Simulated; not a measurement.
A run on Te that went wrong

Intended: Te, PBE, plane waves and PAW. The input:

```yaml
crystal:
  lattice:
    - [4.4469268669, 0.0, 0.0]
    - [-2.2234634334, 3.8511516355, 0.0]
    - [0.0, 0.0, 5.91492]
  atoms:
    - { symbol: Te, position: [0.269, 0.0, 0.1666666667], spin: 2.0 }
    - { symbol: Te, position: [0.0, 0.269, 0.8333333333] }
    - { symbol: Te, position: [0.731, 0.731, 0.5] }
basis:
  ecutwfc: 420
kpoints:
  mp_grid: { grid: [9, 9, 6] }
hamiltonian:
  xc: pbe
scf:
  occupations: { method: gaussian, width: 0.01 }
output:
  forces: true
  stress: true
  eigenvalues: true
  populations: true
magnetization:
  spin_polarized: false
```

Output, shortened:

```text
Error: inconsistent input (magnetization.spin_polarized): false but per-atom `spin:`, `per_species`, `initial_magnetization`, `magnetic_field`, or `spin_locking` is set
```

Task: What is the cause?
A. A cutoff meant in rydberg typed as eV
B. A Hubbard U on a species that isn't in the cell
C. A key that the program doesn't know
D. Starting moments without spin polarisation
E. Fixed occupations on a metal

Result: D. Moments need two spin channels. The cure is the moments removed, as this run is meant to be without spin (a magnetic crystal would need spin polarisation switched on instead).

Mended input, as a difference:

```diff
 crystal:
   atoms:
-    - { symbol: Te, position: [0.269, 0.0, 0.1666666667], spin: 2.0 }
+    - { symbol: Te, position: [0.269, 0.0, 0.1666666667] }
-magnetization:
-  spin_polarized: false
```

Result of the mended run: a largest force of 0.175 eV/Å, a pressure of 1.69 GPa.